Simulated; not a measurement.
Runs of the program on MgSe. It takes space group Fm-3m (No. 225, cubic). The conventional cell has a = 5.451 Å, b = 5.451 Å, c = 5.451 Å, α = 90.00°, β = 90.00°, γ = 90.00°. Around Se (site symmetry m-3m) lie 6 Mg at 2.73 Å. Mg (site symmetry m-3m) has 6 Se at 2.73 Å as nearest neighbours.

```tsv
task	level	potentials or basis	spin	cell	k mesh	cutoff (eV)	smearing	other keys	mesh quality	gap on the mesh (eV)	pressure (GPa)
projected density of states	HSE06+D3(BJ)	NC	off	as given	4 × 4 × 4	1170	cold 0.05 eV	-	coarse	2.87	-3.8
relaxation of cell and atoms	revPBE+D3(BJ)	built-in PAW	SOC, no magnetisation	relaxed	8 × 8 × 8	420	fixed	-	not flagged	1.86	0.0
projected density of states	r2SCAN+D3(BJ)-ATM	built-in PAW	off	volume scaled by 0.92	8 × 8 × 8	500	fixed	-	not flagged	(c)	6.4
relaxation of the atoms	PBEsol	built-in PAW polarizable	off	atoms relaxed from: atoms moved at random, drawn with an rms of 0.1 Å	7 × 7 × 7	420	gaussian 0.025 eV	scf.lower_state_search = full; scf.initial_density.chi_scale = 0.3	not flagged	1.98	0.0
electron localisation function	LDA+D3(BJ)-ATM	built-in PAW	SOC, no magnetisation	volume scaled by 1.25	8 × 8 × 8	420	fermi-dirac 0.15 eV	-	not flagged	1.01	(a)
density of states	BLYP	PseudoDojo standard (PBE files)	SOC, no magnetisation	as given	8 × 8 × 8	1170	gaussian 0.1 eV	-	not flagged	1.77	(b)
```

Problem. Estimate the missing entries.

Solution. (a) -12.1; (b) 4.3; (c) 2.64.

Caveats: some runs use coarse meshes; the PAW data sets come from PBE, with cores solved anew for the run's functional, which leaves a small shift of forces and pressure (some runs); the potentials were made for another functional, which shifts forces and pressure (some runs); the thresholds are loose for stress (some runs); the plane-wave basis is chosen anew once the cell has moved, so the energies of steps on either side of that aren't comparable (some runs); odd divisions of the mesh miss points on the zone boundary, where band edges often lie, so the gap on the mesh can be too wide (some runs); the dispersion damping was fitted for another functional or another form of the correction (some runs).

A k mesh can miss the band edges, and rows without SOC leave out spin-orbit coupling on Se.

Runs at the PBE level aren't shown here.

Run times: 6 timed runs behind this (inputs of 2 atoms) took 5.5 to 64 s of wall time each (median 25 s), on one thread of Arm Neoverse V2. Among them: revPBE+D3(BJ) cell relaxation with spin-orbit coupling, 20 s; PBEsol relaxation, 64 s. Launch command: `dft run input.yaml --threads 1 --pin off --max-ram 2560MiB --backend cpu --events-out ev --progress --plain --runs-dir out`. Each time covers all that its run computed. The hosts were shared with other jobs. The program was a development build.
